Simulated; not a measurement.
# BeTe (F-43m): notebook

One crystal, BeTe, is run at these levels: r2SCAN; tasks: single point, equation of state.

Program: an electronic-structure code. These are calculated values, not measurements. Logs are shortened: lines on timing, memory, paths and dates and some standing lists are left out, and cuts for length are marked.

**1. The structure**

The structure is cubic, space group F-43m (No. 216). The conventional cell has a = 5.540 Å, b = 5.540 Å, c = 5.540 Å, α = 90.00°, β = 90.00°, γ = 90.00°. Te (site symmetry -43m) is surrounded by 4 Be at 2.40 Å. Around Be (site symmetry -43m) lie 4 Te at 2.40 Å.

**2. Single point, r2SCAN, 19.98 Å³/atom (volume scaled by 0.94)**

input.yaml reads:

```yaml
crystal:
  lattice:
    - [0.0, 2.7134535211, 2.7134535211]
    - [2.7134535211, 0.0, 2.7134535211]
    - [2.7134535211, 2.7134535211, 0.0]
  atoms:
    - { symbol: Te, position: [0.75, 0.75, 0.75] }
    - { symbol: Be, position: [0.0, 0.0, 0.0] }
hamiltonian:
  xc: r2scan
  pseudopotentials: { kind: paw }
kpoints:
  mp_grid: { grid: [8, 8, 8] }
scf:
  occupations: { method: fermi_dirac, width: 0.05 }
output:
  forces: true
  stress: true
  eigenvalues: true
```

Potentials or basis: built-in PAW.

On the command line:

```bash
> dft run input.yaml --threads 2 --pin off --max-ram 5632MiB --backend cpu --events-out ev --progress --plain --runs-dir out
```

The program printed:

```text
Warning: RAYON_NUM_THREADS=2 ignored (pool sized by the plan → 2); use --threads N
Engine: dft, x86_64-unknown-linux-gnu
Pseudopotentials: kind: paw
Pseudopotential: Te, paw, valence charge 16, recommended cutoff 500 eV (meta_gga), Te.paw
Pseudopotential: Be, paw, valence charge 2, recommended cutoff 500 eV (meta_gga), Be.paw
Functional definition: r2SCAN
  parameter k0 = 0.174
  parameter k1 = 0.065
  parameter a1 = 4.9479
  exchange = r2scan_x(k0 = k0, k1 = k1, a1 = a1)
  correlation = r2scan_c
Crystal: 2 atoms, lattice volume = 39.957 Å³
Basis set: ecut = 500 eV, 965 PW (Γ), exchange–correlation on 120×120×120 points (64 copies of the dense FFT grid, shifted against one another)
Bands: 13, of which v1, the nominal top of the filled ones, is band 9 counted from 1 (8 counted from 0)
Symmetry: 24 space group operations
Space group: F-43m (ITA 216), of the structure as read, at distance tolerance 3.4e-5 Å
k-points: 29 of 512 (time reversal used)
Non-local potential: Te, projectors of the file, l = 0: 2, l = 1: 2, l = 2: 2, l = 3: 2
Non-local potential: Be, projectors of the file, l = 0: 2, l = 1: 2, l = 2: 1
PAW form: soft (Blöchl's): semilocal exchange-correlation on the pseudo side does not see the compensation charge
PAW frozen core: Te, regenerated for the run's functional (the file was generated under x = pbe(κ = 0.804, μ = 0.2195149727645171), c = pbe(β = 0.06672455060314922))
PAW frozen core: Be, regenerated for the run's functional (the file was generated under x = pbe(κ = 0.804, μ = 0.2195149727645171), c = pbe(β = 0.06672455060314922))
PAW one-centre angular grid: Te, 590 points (default); XC on 160 Gauss nodes
PAW one-centre angular grid: Be, 302 points (default); XC on 255 of its mesh's 2635 points in the sphere
Initial density: superposition of atomic densities (neutral atoms: chi_scale 0, normalization atom), corrected by the library's trained network
Initial wavefunctions: pseudopotential atomic-orbital guess
Functional: x = r2scan, c = r2scan; τ floored in thin density (d = 2e-4 eV/Å³)
SCF iter   1: F=—  HF=-7088.908441 eV  |F-HF|=—  |Δ(HF+E_count)|=         —  Δρ=3.58e-3  dr2=7.45e-3  dr2_τ=2.37e-2  ethr=1.77e-3  ⟨swp⟩=5.7  Hψ=2335  notcnv=0
preconditioner: auto → none  [insulator: Δε(μ)=1.977 eV  Ē_g=11.625 eV  σ=0.050 eV  W_gap=1.00  n_scr=14 (ndim 8)  ℏωp=16.6 eV  f_vac=0.005  D(μ)=0.00/eV (n_scr^D=0)  ε∞_Penn≈3.0]
SCF iter   2: F=—  HF=-7088.947615 eV  |F-HF|=—  |Δ(HF+E_count)|=   3.92e-2  Δρ=1.80e-3  dr2=9.22e-4  dr2_τ=2.27e-5  ethr=4.14e-5  ⟨swp⟩=2.0  Hψ=841  notcnv=0
SCF iter   3: F=—  HF=-7088.948183 eV  |F-HF|=—  |Δ(HF+E_count)|=   5.68e-4  Δρ=6.31e-4  dr2=1.05e-4  dr2_τ=4.20e-6  ethr=5.12e-6  ⟨swp⟩=2.0  Hψ=638  notcnv=0
SCF iter   4: F=—  HF=-7088.948239 eV  |F-HF|=—  |Δ(HF+E_count)|=   5.67e-5  Δρ=1.68e-4  dr2=4.30e-6  dr2_τ=1.86e-7  ethr=5.82e-7  ⟨swp⟩=2.0  Hψ=493  notcnv=0
SCF iter   5: F=—  HF=-7088.948242 eV  |F-HF|=—  |Δ(HF+E_count)|=   2.19e-6  Δρ=3.24e-5  dr2=2.24e-7  dr2_τ=5.01e-9  ethr=2.39e-8  ⟨swp⟩=2.0  Hψ=493  notcnv=0
SCF iter   6: F=-7088.948242 eV  HF=-7088.948242 eV  |F-HF|=7.29e-9  |Δ(HF+E_count)|=   4.23e-7  Δρ=4.00e-6  dr2=4.14e-9  dr2_τ=6.02e-11  ethr=5.56e-10  ⟨swp⟩=6.4  Hψ=1730  notcnv=0
SCF 1 converged in 6 iterations: F = -7088.948242 eV  dr2 = 4.14e-9
SCF converged after 6 iterations
Free energy (F): -7088.948242 eV
Harris-Foulkes:  -7088.948242 eV  (|F-HF|=7.29e-9)
Internal energy: -7088.948242 eV  (E = F + TS)
E sigma→0 (E₀):  -7088.948242 eV
Fermi energy:    9.877673 eV
--- Per-component energies (eV) ---
  E_band       = -257.882135
  E_kinetic    = 202.817193
  E_local      = -1274.287124  (includes V_loc(G=0)·N_el)
  E_nonlocal   = -305.018136
  E_hartree    = 820.170169
  E_xc         = -134.985191
  E_vxc        = -134.963995  (∫ρ·V_xc dr)
  E_paw        = -4748.327585  (= ΣΔE_a)
  E_vpaw       = -394.376484  (= ΣTr[D̂ρ^β])
  E_aug_tail   = -0.000045  (compensation charges beyond the density's cutoff)
  E_vtau       = 7.606166  (kinetic-family band-sum trace: ∫τ·v_τ [+ j·A + Jᵃ·Aᵃ] dr)
  E_ewald      = -1649.590351
  E_core_change = 0.272828  (= ΣΔE_core)
  E_smearing   = -0.000000  (= −TS)
  E_closure    = -0.000000  (closes the sum)
  Σ components = -7088.948242   (vs F -7088.948242, Δ=0.00e0)
--- Forces (eV/Å), atoms counted from 1 ---
  atom   1  Te    -0.00000000     0.00000000     0.00000000
  atom   2  Be    -0.00000000     0.00000000     0.00000000
  max |Σ_I F_I| component: 3.22e-16 eV/Å
--- Stress (GPa, compression-positive) ---
        9.443426      -0.000000       0.000000
        0.000000       9.443426       0.000000
       -0.000000       0.000000       9.443426
  P = ⅓ Tr σ = 9.4434 GPa (94.434 kbar)
--- Band table (eV; the first three rows and the last of 29) ---
  k-point 0: bands = ["-28.4605", "-28.4605", "-28.4605", "-28.4333", "-28.4333", "-4.7696", "8.8560", "8.8560", "8.8560", "12.7479", "12.7479", "12.7480", "14.2643"]
  k-point 1: bands = ["-28.4599", "-28.4596", "-28.4596", "-28.4333", "-28.4333", "-4.5867", "7.3623", "8.5609", "8.5609", "13.0019", "13.1691", "13.1691", "15.3728"]
  k-point 2: bands = ["-28.4586", "-28.4575", "-28.4575", "-28.4328", "-28.4328", "-4.0737", "5.0165", "8.0244", "8.0244", "12.9092", "13.7773", "13.7773", "17.1359"]
  k-point 28: bands = ["-28.4562", "-28.4550", "-28.4480", "-28.4349", "-28.4305", "-2.3065", "3.5148", "4.3814", "4.9630", "14.6046", "14.8442", "15.3082", "15.9653"]
```

Wall time 10 s (2 threads of Intel Xeon at 2.50GHz (Skylake/Cascade Lake), shared host); peak memory 0.44 GiB.

Results:

```
Free energy            : -7088.9482 eV
Pressure               : 9.4 GPa
Band gap on the k mesh : 2.04 eV, indirect (least direct gap 3.89 eV)
```

Caveat: spin-orbit coupling is left out, which moves the levels of the heavy elements; the PAW data sets come from PBE, with cores solved anew for the run's functional, which leaves a small shift of forces and pressure.

**3. Single point, r2SCAN, 20.40 Å³/atom (volume scaled by 0.96)**

Edit input.yaml of step 2 so:

```diff
@@ -2,5 +2,5 @@
   lattice:
-    - [0.0, 2.7134535211, 2.7134535211]
-    - [2.7134535211, 0.0, 2.7134535211]
-    - [2.7134535211, 2.7134535211, 0.0]
+    - [0.0, 2.7325629784, 2.7325629784]
+    - [2.7325629784, 0.0, 2.7325629784]
+    - [2.7325629784, 2.7325629784, 0.0]
   atoms:
```

Potentials or basis: built-in PAW.

On the command line:

```bash
> dft run input.yaml --threads 2 --pin off --max-ram 5632MiB --backend cpu --events-out ev --progress --plain --runs-dir out
```

Run time: 6.5 s. Hardware: 2 threads of Intel Xeon at 2.50GHz (Skylake/Cascade Lake), shared host; peak memory 0.45 GiB.

The run converged. Its results:

```yaml
Free_energy: -7088.9932 eV
Pressure: 7.5 GPa
Band_gap_on_the_k_mesh: 2.10 eV, indirect (least direct gap 3.92 eV)
```

Caveat: spin-orbit coupling is left out, which moves the levels of the heavy elements; the PAW data sets come from PBE, with cores solved anew for the run's functional, which leaves a small shift of forces and pressure.

**4. Single point, r2SCAN, 20.83 Å³/atom (volume scaled by 0.98)**

Edit input.yaml of step 3 so:

```diff
@@ -2,5 +2,5 @@
   lattice:
-    - [0.0, 2.7325629784, 2.7325629784]
-    - [2.7325629784, 0.0, 2.7325629784]
-    - [2.7325629784, 2.7325629784, 0.0]
+    - [0.0, 2.7514088358, 2.7514088358]
+    - [2.7514088358, 0.0, 2.7514088358]
+    - [2.7514088358, 2.7514088358, 0.0]
   atoms:
```

On the command line:

```bash
> dft run input.yaml --threads 2 --pin off --max-ram 5632MiB --backend cpu --events-out ev --progress --plain --runs-dir out
```

It took 5.5 s on 2 threads of Intel Xeon at 2.50GHz (Skylake/Cascade Lake), shared host; peak memory 0.45 GiB.

It converged, with:

* Free energy: -7089.0285 eV
* Pressure: 5.8 GPa
* Band gap on the k mesh: 2.16 eV, indirect (least direct gap 3.95 eV)

Caveat: spin-orbit coupling is left out, which moves the levels of the heavy elements; the PAW data sets come from PBE, with cores solved anew for the run's functional, which leaves a small shift of forces and pressure.

**5. Single point, r2SCAN, 21.25 Å³/atom**

Edit input.yaml of step 4 so:

```diff
@@ -2,5 +2,5 @@
   lattice:
-    - [0.0, 2.7514088358, 2.7514088358]
-    - [2.7514088358, 0.0, 2.7514088358]
-    - [2.7514088358, 2.7514088358, 0.0]
+    - [0.0, 2.77, 2.77]
+    - [2.77, 0.0, 2.77]
+    - [2.77, 2.77, 0.0]
   atoms:
```

On the command line:

```bash
> dft run input.yaml --threads 2 --pin off --max-ram 5632MiB --backend cpu --events-out ev --progress --plain --runs-dir out
```

It took 9.5 s on 2 threads of Intel Xeon at 2.50GHz (Skylake/Cascade Lake), shared host; peak memory 0.45 GiB.

The run converged. Its results:

* Free energy: -7089.0550 eV
* Pressure: 4.2 GPa
* Band gap on the k mesh: 2.22 eV, indirect (least direct gap 3.97 eV)

Caveat: spin-orbit coupling is left out, which moves the levels of the heavy elements; the PAW data sets come from PBE, with cores solved anew for the run's functional, which leaves a small shift of forces and pressure.

**6. Single point, r2SCAN, 21.68 Å³/atom (volume scaled by 1.02)**

Edit input.yaml of step 5 so:

```diff
@@ -2,5 +2,5 @@
   lattice:
-    - [0.0, 2.77, 2.77]
-    - [2.77, 0.0, 2.77]
-    - [2.77, 2.77, 0.0]
+    - [0.0, 2.7883449055, 2.7883449055]
+    - [2.7883449055, 0.0, 2.7883449055]
+    - [2.7883449055, 2.7883449055, 0.0]
   atoms:
@@ -19 +19,5 @@
   eigenvalues: true
+  write_density: true
+  write_potential: true
+  elf: true
+  volumetric_format: npy
```

Potentials or basis: built-in PAW.

On the command line:

```bash
> dft run input.yaml --threads 2 --pin off --max-ram 5632MiB --backend cpu --events-out ev --progress --plain --runs-dir out
```

Run time: 5.8 s. Hardware: 2 threads of Intel Xeon at 2.50GHz (Skylake/Cascade Lake), shared host; peak memory 0.46 GiB.

The run converged. Its results:

| Item | Value |
| --- | --- |
| Free energy | -7089.0735 eV |
| Pressure | 2.8 GPa |
| Band gap on the k mesh | 2.27 eV, indirect (least direct gap 4.00 eV) |

Caveat: spin-orbit coupling is left out, which moves the levels of the heavy elements; the PAW data sets come from PBE, with cores solved anew for the run's functional, which leaves a small shift of forces and pressure.

**7. Single point, r2SCAN, 22.10 Å³/atom (volume scaled by 1.04)**

input.yaml reads:

```yaml
crystal:
  lattice:
    - [0.0, 2.8064515486, 2.8064515486]
    - [2.8064515486, 0.0, 2.8064515486]
    - [2.8064515486, 2.8064515486, 0.0]
  atoms:
    - { symbol: Te, position: [0.75, 0.75, 0.75] }
    - { symbol: Be, position: [0.0, 0.0, 0.0] }
hamiltonian:
  xc: r2scan
  pseudopotentials: { kind: paw }
kpoints:
  mp_grid: { grid: [8, 8, 8] }
scf:
  occupations: { method: fermi_dirac, width: 0.05 }
output:
  forces: true
  stress: true
  eigenvalues: true
```

On the command line:

```bash
> dft run input.yaml --threads 2 --pin off --max-ram 5632MiB --backend cpu --events-out ev --progress --plain --runs-dir out
```

Run time: 6 s. Hardware: 2 threads of Intel Xeon at 2.50GHz (Skylake/Cascade Lake), shared host; peak memory 0.45 GiB.

The run converged. Its results:

- Free energy: -7089.0847 eV
- Pressure: 1.5 GPa
- Band gap on the k mesh: 2.32 eV, indirect (least direct gap 4.02 eV)

Caveat: spin-orbit coupling is left out, which moves the levels of the heavy elements; the PAW data sets come from PBE, with cores solved anew for the run's functional, which leaves a small shift of forces and pressure.

**8. Single point, r2SCAN, 22.53 Å³/atom (volume scaled by 1.06)**

Edit input.yaml of step 7 so:

```diff
@@ -2,5 +2,5 @@
   lattice:
-    - [0.0, 2.8064515486, 2.8064515486]
-    - [2.8064515486, 0.0, 2.8064515486]
-    - [2.8064515486, 2.8064515486, 0.0]
+    - [0.0, 2.8243275181, 2.8243275181]
+    - [2.8243275181, 0.0, 2.8243275181]
+    - [2.8243275181, 2.8243275181, 0.0]
   atoms:
```

On the command line:

```bash
> dft run input.yaml --threads 2 --pin off --max-ram 5632MiB --backend cpu --events-out ev --progress --plain --runs-dir out
```

Run time: 7.2 s. Hardware: 2 threads of Intel Xeon at 2.50GHz (Skylake/Cascade Lake), shared host; peak memory 0.44 GiB.

The run converged. Its results:

| Quantity | Value |
| --- | --- |
| Free energy | -7089.0892 eV |
| Pressure | 0.3 GPa |
| Band gap on the k mesh | 2.36 eV, indirect (least direct gap 4.04 eV) |

Caveat: spin-orbit coupling is left out, which moves the levels of the heavy elements; the PAW data sets come from PBE, with cores solved anew for the run's functional, which leaves a small shift of forces and pressure.

**9. Equation of state, r2SCAN**

Potentials or basis: built-in PAW.

No new run: the results of the series are fitted here.

Results:

- Equilibrium volume: 22.63 Å³/atom (rough: see the caveat)
- Bulk modulus: 59 GPa (rough)

Energy against volume, from the lowest point:
| volume (Å³/atom) | energy (meV/atom) |
| --- | --- |
| 19.979 | 70.49 |
| 20.404 | 48.01 |
| 20.829 | 30.37 |
| 21.254 | 17.12 |
| 21.679 | 7.88 |
| 22.104 | 2.28 |
| 22.529 | 0.00 |

Caveat: the minimum lies near or beyond the end of the volumes run; the PAW data sets were made with another functional, which shifts forces and pressure a little.
